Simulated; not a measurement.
## Calculated gradients around a point defect for ZrO2 with Sn replacing Zr

Defect: Sn replacing Zr, neutral cell, 24 atoms; a supercell of ZrO2 (fluorite type, Fm-3m) built from a computed structure from the Materials Project (it need not be an observed phase), with the ions relaxed around the defect (PBE).

```cif
data_Zr7SnO16
_symmetry_space_group_name_H-M 'Fm-3m'
_symmetry_Int_Tables_number 225
_cell_length_a 10.1803
_cell_length_b 10.1803
_cell_length_c 10.1803
_cell_angle_alpha 90.000
_cell_angle_beta 90.000
_cell_angle_gamma 90.000
loop_
_atom_site_label
_atom_site_type_symbol
_atom_site_symmetry_multiplicity
_atom_site_Wyckoff_symbol
_atom_site_fract_x
_atom_site_fract_y
_atom_site_fract_z
Sn Sn 4 a 0.0000 0.0000 0.0000
Zr2 Zr 24 d 0.2500 0.2500 0.0000
Zr8 Zr 4 b 0.5000 0.5000 0.5000
O9 O 32 f 0.1247 0.1247 0.1247
O12 O 32 f 0.6253 0.3747 0.3747
```

One atom of each set is listed; the run and its k-mesh use a cell of 24 atoms with edges of 7.20, 7.20, 7.20 Å.

All values are calculated (DFT, PBE, plane waves and PAW, scalar-relativistic, 420 eV cutoff, Γ-centred 3×3×3 k-points, Fermi–Dirac smearing 0.01 eV), not measured.

Conventions: |V_zz| ≥ |V_yy| ≥ |V_xx|, η = (V_xx − V_yy)/V_zz, C_Q = eQV_zz/h.

Moments used: Q(17O) = -25.58 mb; Q(91Zr) = -176.0 mb. A dash for C_Q marks nuclei without such a moment.

**Question.** List the sites by distance from the defect with their parameters.

**Answer.** The run is not spin-polarised.

| site | atoms alike | distance (Å) | V_zz (10²¹ V/m²) | η | C_Q (MHz) |
| --- | --- | --- | --- | --- | --- |
| Sn | 1 | 0.00 | 0.00 | – | – |
| O9 | 8 | 2.20 | 2.64 | 0.00 | -1.63 |
| Zr2 | 6 | 3.60 | -1.15 | 0.11 | 4.88 |
| O12 | 8 | 4.22 | 0.58 | 0.00 | -0.357 |
| Zr8 | 1 | 5.09 | 0.00 | – | 0 |

In the pure host every site is cubic and has no gradient, so all of these come from the defect and its images.

The impurity has 8 O at 2.20 Å. Its isomer shift, from the density at the nucleus and a line fitted to measured compounds (rms miss 0.12 mm/s), is 0.06 mm/s against SnO₂, with ΔE_Q = 0.00 mm/s.

The defect repeats with the cell of 24 atoms, so it feels its images. Zr2, O12 and Zr8 lie about as near to a second image as to the first, so V_zz and η there (zeros too) aren't those beside a lone defect. The relaxation keeps the site symmetry m-3m of the start, so the impurity can't leave its site; a start off the site could end lower. This high-symmetry form of ZrO2 is unstable when cold, to shifts of the oxygen columns, towards the tetragonal form. The symmetry of the cell holds that distortion back, wholly or in part, and it would change the field gradients, the more the larger the distortion. Without spin–orbit coupling (the program notes it for Sn and Zr) the gradients can shift by some per cent, and by up to a factor of two, as the program warns.

Time and hardware: a run of the calculation behind this (24 atoms in its input) needed 29 s of wall time on one thread of Arm Neoverse V1. Command: `dft run input.yaml --threads 1 --pin off --max-ram 2560MiB --backend cpu --events-out ev --progress --plain --runs-dir out`. The machine was shared, so the time is rough. The program was a development build.
